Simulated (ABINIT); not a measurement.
The system is Li2S.

```
S Li
1.0
     0.00000    2.84450    2.84450
     2.84450    0.00000    2.84450
     2.84450    2.84450    0.00000
S Li
1 2
Cartesian
  0.0000 0.0000 0.0000
  4.2668 4.2668 4.2668
  1.4223 1.4223 1.4223
```

Base run:

| Property | Result |
| --- | --- |
| Program | ABINIT 10.8.3 (patched build) |
| Functional | PBEsol |
| Potentials or basis | JTH PAW PBE v2.0 |
| Cutoff | 544 eV |
| k mesh | 6 × 6 × 6 |
| Occupations | fermi-dirac, width 0.05 eV |
| Spin | no spin polarisation |

Its results: band gap on the k mesh 3.21 eV, indirect (least direct gap 4.11 eV); pressure -1.1 GPa.

The run is repeated on the same cell with these changes: k mesh from 6 × 6 × 6 to 3 × 3 × 3. What comes out?

Band gap on the k mesh 3.95 eV, indirect (least direct gap 4.09 eV); pressure -0.8 GPa.

Caveats: some runs use coarse meshes; the PAW data sets were made with another functional, which shifts forces and pressure a little; an odd mesh through Γ misses points on the zone boundary, where band edges often lie (some runs).

Run times: of two timed runs behind this (PBEsol single point; inputs of 3 atoms), the shorter took 6.5 s of wall time and the longer 8.8 s, on one thread of Intel Xeon 6975P-C (Granite Rapids). Launch command: `abinit run.abi > log 2>&1`. The hosts were shared with other jobs.
